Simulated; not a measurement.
**Ca7Cl8F8: nudged elastic band, vacancy jump**

The calculation used an electronic-structure code, DFT PBEsol, scalar-relativistic, plane waves, PAW. The runs took a 420 eV cutoff, a Γ-centred 4×4×4 mesh and Gaussian smearing (0.05 eV). No spin polarisation.

1 inner image(s), climbing immediate, force tolerance 0.05 eV/Å, at most 60 iterations, fixed cell. The cell carries a charge of -2 e on a uniform background, with no finite-size correction, so the barrier is rough in so small a cell.

It took 15 min on 4 threads of Arm Neoverse N1, with other jobs on the host, peak memory 2.9 GiB.

Command:
```bash
dft run input.yaml --threads 4 --pin off --max-ram 9216MiB --backend cpu --events-out ev --progress --plain --runs-dir out
```

Input:
```yaml
crystal:
  lattice:
    - [-7.6954097801, 0.0, 0.0]
    - [0.0, -7.6954097801, 0.0]
    - [3.84770489, 3.84770489, 6.7534096408]
  atoms:
    - { symbol: Ca, position: [0.3484915434, 0.0984915434, 0.1969830868] }
    - { symbol: Ca, position: [0.8484915434, 0.5984915434, 0.1969830868] }
    - { symbol: Ca, position: [0.8527880664, 0.1027880664, 0.2055761327] }
    - { symbol: Ca, position: [0.9086040688, 0.6547413615, 0.8133454303] }
    - { symbol: Ca, position: [0.9086040688, 0.1586040688, 0.8133454303] }
    - { symbol: Ca, position: [0.4047413615, 0.6547413615, 0.8133454303] }
    - { symbol: Ca, position: [0.4047413615, 0.1586040688, 0.8133454303] }
    - { symbol: Cl, position: [0.5749523043, 0.8249523043, 0.6499046086] }
    - { symbol: Cl, position: [0.566479063, 0.316479063, 0.6329581261] }
    - { symbol: Cl, position: [0.066479063, 0.816479063, 0.6329581261] }
    - { symbol: Cl, position: [0.0784407608, 0.3284407608, 0.6568815216] }
    - { symbol: Cl, position: [0.6886914413, 0.4196971038, 0.3583885451] }
    - { symbol: Cl, position: [0.6886914413, 0.9386914413, 0.3583885451] }
    - { symbol: Cl, position: [0.1696971038, 0.4196971038, 0.3583885451] }
    - { symbol: Cl, position: [0.1696971038, 0.9386914413, 0.3583885451] }
    - { symbol: F, position: [-0.0297072769, 0.4925909703, -0.0148180594] }
    - { symbol: F, position: [-0.0040092679, 0.000573197, 0.0011463941] }
    - { symbol: F, position: [0.5148892175, 0.4925909703, -0.0148180594] }
    - { symbol: F, position: [0.505155662, 0.000573197, 0.0011463941] }
    - { symbol: F, position: [0.2425909703, 0.2202927231, -0.0148180594] }
    - { symbol: F, position: [0.2425909703, 0.7648892175, -0.0148180594] }
    - { symbol: F, position: [0.750573197, 0.2459907321, 0.0011463941] }
    - { symbol: F, position: [0.750573197, 0.755155662, 0.0011463941] }
total_charge: -2
basis:
  ecutwfc: 420
kpoints:
  mp_grid: { grid: [4, 4, 4] }
hamiltonian:
  xc: pbesol
scf:
  occupations: { method: gaussian, width: 0.05 }
output:
  forces: true
neb:
  images: 1
  f_tol: 0.05
  max_iterations: 60
  order_check: false
  final_atoms:
    - { symbol: Ca, position: [0.3413958548, 0.0952600862, 0.186655941] }
    - { symbol: Ca, position: [0.8452600862, 0.5913958548, 0.186655941] }
    - { symbol: Ca, position: [0.8452600862, 0.0952600862, 0.186655941] }
    - { symbol: Ca, position: [0.901508283, 0.651508283, 0.803016566] }
    - { symbol: Ca, position: [1.3413958548, 0.5913958548, 1.186655941] }
    - { symbol: Ca, position: [0.3972127656, 0.6472127656, 0.7944255311] }
    - { symbol: Ca, position: [0.401508283, 0.151508283, 0.803016566] }
    - { symbol: Cl, position: [0.561308268, 0.811308268, 0.6416107893] }
    - { symbol: Cl, position: [0.561308268, 0.3303025213, 0.6416107893] }
    - { symbol: Cl, position: [0.0803025213, 0.811308268, 0.6416107893] }
    - { symbol: Cl, position: [0.0803025213, 0.3303025213, 0.6416107893] }
    - { symbol: Cl, position: [0.6835209629, 0.4335209629, 0.3670419258] }
    - { symbol: Cl, position: [0.6750471633, 0.9250471633, 0.3500943266] }
    - { symbol: Cl, position: [0.171559123, 0.421559123, 0.3431182459] }
    - { symbol: Cl, position: [0.1835209629, 0.9335209629, 0.3670419258] }
    - { symbol: F, position: [0.0074090253, 0.52970741, 0.0148180505] }
    - { symbol: F, position: [0.0074090253, -0.0148893595, 0.0148180505] }
    - { symbol: F, position: [0.4994264825, 0.5040082744, -0.0011470349] }
    - { symbol: F, position: [0.4994264825, -0.0051553093, -0.0011470349] }
    - { symbol: F, position: [0.27970741, 0.2574090253, 0.0148180505] }
    - { symbol: F, position: [0.2540082744, 0.7494264825, -0.0011470349] }
    - { symbol: F, position: [0.7351106405, 0.2574090253, 0.0148180505] }
    - { symbol: F, position: [0.7448446907, 0.7494264825, -0.0011470349] }
  climbing: immediate
```

Output (its end):
```
...
    - { symbol: Cl, position: [0.5557535232523454, 0.3291990033127321, 0.6336723466683328] }
    - { symbol: Cl, position: [0.07919911520595022, 0.8057533918385958, 0.6336723736267823] }
    - { symbol: Cl, position: [0.0770273071238855, 0.32702727397221737, 0.657597237082229] }
    - { symbol: Cl, position: [0.6942456584448717, 0.4208005577953955, 0.3663271437480861] }
    - { symbol: Cl, position: [0.6895409090213868, 0.9395410232855739, 0.3632686325347167] }
    - { symbol: Cl, position: [0.17297297326947753, 0.422972972616779, 0.3424033874196262] }
    - { symbol: Cl, position: [0.17080064739962808, 0.9442454668642264, 0.3663271267652082] }
    - { symbol: F, position: [-0.0594999372652463, 0.5594985328063613, -1.0572353041113928e-6] }
    - { symbol: F, position: [0.014623054778458313, 0.010215987024151121, 0.012664349447675582] }
    - { symbol: F, position: [0.4897846315178518, 0.4853772557453393, -0.012664002911604912] }
    - { symbol: F, position: [0.5163875241327484, -0.016387057531895045, 2.1461641534698685e-7] }
    - { symbol: F, position: [0.30949864535133886, 0.19050002276028347, -1.012281819291335e-6] }
    - { symbol: F, position: [0.23537695818305537, 0.7397846096951751, -0.01266440478607537] }
    - { symbol: F, position: [0.7602159889447848, 0.2646233320552152, 0.01266473908716852] }
    - { symbol: F, position: [0.7336129941538949, 0.7663874819237227, 2.13338973207905e-7] }
```

The calculation finished and met its thresholds.

Final band:

```csv
image,s (Å),ΔE (eV)
0,0.000,0.000
1,2.110,2.041
2,4.220,0.000
```

Highest image over the start 2.041 eV, over the end 2.041 eV. The order of the saddle wasn't checked, and a path that keeps a symmetry can read too high.

By iteration:

```csv
iteration,largest band force component (eV/Å),highest image (eV)
1,22.264,14.279
2,9.239,5.609
3,3.960,3.149
4,1.407,2.317
5,0.315,2.090
6,0.106,2.051
7,0.052,2.042
8,0.024,2.041
```

Images of the last band (Å, true forces in eV/Å):

```xyz
23
Lattice="-7.695 0.000 0.000 0.000 -7.695 0.000 3.848 3.848 6.753" Properties=species:S:1:pos:R:3:forces:R:3 pbc="T T T" image=0 dE_eV=0.0000
Ca   -1.924    0.000    1.330    0.000    0.000   -0.014
Ca   -5.772   -3.848    1.330    0.000    0.000   -0.014
Ca   -5.772    0.000    1.388    0.000    0.000   -0.001
Ca   -3.863   -1.909    5.493    0.001   -0.001    0.001
Ca   -3.863    1.909    5.493    0.001    0.001    0.001
Ca    0.015   -1.909    5.493   -0.001   -0.001    0.001
Ca    0.015    1.909    5.493   -0.001    0.001    0.001
Cl   -1.924   -3.848    4.389    0.000    0.000    0.003
Cl   -1.924    0.000    4.275    0.000    0.000   -0.004
Cl    1.924   -3.848    4.275    0.000    0.000   -0.004
Cl    1.924    0.000    4.436    0.000    0.000   -0.002
Cl   -3.921   -1.851    2.420   -0.002    0.002   -0.003
Cl   -3.921   -5.845    2.420   -0.002   -0.002   -0.003
Cl    0.073   -1.851    2.420    0.002    0.002   -0.003
Cl    0.073   -5.845    2.420    0.002   -0.002   -0.003
F     0.172   -3.848   -0.100    0.007    0.000    0.005
F     0.035    0.000    0.008   -0.017    0.000    0.007
F    -4.019   -3.848   -0.100   -0.007    0.000    0.005
F    -3.883    0.000    0.008    0.017    0.000    0.007
F    -1.924   -1.752   -0.100    0.000    0.007    0.005
F    -1.924   -5.943   -0.100    0.000   -0.007    0.005
F    -5.772   -1.889    0.008    0.000   -0.017    0.007
F    -5.772   -5.807    0.008    0.000    0.017    0.007
23
Lattice="-7.695 0.000 0.000 0.000 -7.695 0.000 3.848 3.848 6.753" Properties=species:S:1:pos:R:3:forces:R:3 pbc="T T T" image=1 dE_eV=2.0406
Ca   -1.999    0.265    1.377    0.000   -0.016    0.007
Ca   -5.507   -3.923    1.377   -0.016    0.000    0.007
Ca   -5.805   -0.034    1.312   -0.001   -0.001   -0.006
Ca   -3.773   -2.189    5.376    0.000    0.016   -0.007
Ca   -4.810    0.962    6.753    0.000    0.000    0.000
Ca    0.034   -1.890    5.441    0.001    0.001    0.006
Ca   -0.265    1.999    5.376    0.016    0.000   -0.007
Cl   -1.863   -3.787    4.300    0.000    0.000   -0.001
Cl   -1.839   -0.095    4.279   -0.002   -0.004   -0.003
Cl    1.829   -3.762    4.279   -0.004   -0.003   -0.003
Cl    1.937    0.014    4.441    0.006    0.006    0.001
Cl   -3.933   -1.829    2.474    0.003    0.004    0.003
Cl   -3.909   -5.832    2.453    0.000    0.000    0.001
Cl   -0.014   -1.937    2.312   -0.006   -0.006   -0.001
Cl    0.095   -5.857    2.474    0.004    0.002    0.003
F     0.458   -4.306    0.000   -0.024    0.024    0.000
F    -0.064   -0.030    0.086    0.000   -0.005    0.007
F    -3.818   -3.784   -0.086    0.005    0.000   -0.007
F    -3.974    0.126    0.000   -0.006    0.006    0.000
F    -2.382   -1.466    0.000    0.024   -0.024    0.000
F    -1.860   -5.742   -0.086    0.000    0.005   -0.007
F    -5.801   -1.988    0.086   -0.005    0.000    0.007
F    -5.645   -5.898    0.000    0.006   -0.006    0.000
23
Lattice="-7.695 0.000 0.000 0.000 -7.695 0.000 3.848 3.848 6.753" Properties=species:S:1:pos:R:3:forces:R:3 pbc="T T T" image=2 dE_eV=0.0000
Ca   -1.909   -0.015    1.261   -0.001    0.001   -0.001
Ca   -5.786   -3.833    1.261    0.001   -0.001   -0.001
Ca   -5.786   -0.015    1.261    0.001    0.001   -0.001
Ca   -3.848   -1.924    5.423    0.000    0.000    0.014
Ca   -5.757    0.015    8.014   -0.001   -0.001   -0.001
Ca    0.000   -1.924    5.365    0.000    0.000    0.001
Ca    0.000    1.924    5.423    0.000    0.000    0.014
Cl   -1.851   -3.775    4.333    0.002    0.002    0.003
Cl   -1.851   -0.073    4.333    0.002   -0.002    0.003
Cl    1.851   -3.775    4.333   -0.002    0.002    0.003
Cl    1.851   -0.073    4.333   -0.002   -0.002    0.003
Cl   -3.848   -1.924    2.479    0.000    0.000    0.004
Cl   -3.848   -5.772    2.364    0.000    0.000   -0.003
Cl    0.000   -1.924    2.317    0.000    0.000    0.002
Cl    0.000   -5.772    2.479    0.000    0.000    0.004
F     0.000   -4.019    0.100    0.000   -0.007   -0.005
F     0.000    0.172    0.100    0.000    0.007   -0.005
F    -3.848   -3.883   -0.008    0.000    0.017   -0.007
F    -3.848    0.035   -0.008    0.000   -0.017   -0.007
F    -2.095   -1.924    0.100   -0.007    0.000   -0.005
F    -1.959   -5.772   -0.008    0.017    0.000   -0.007
F    -5.600   -1.924    0.100    0.007    0.000   -0.005
F    -5.736   -5.772   -0.008   -0.017    0.000   -0.007
```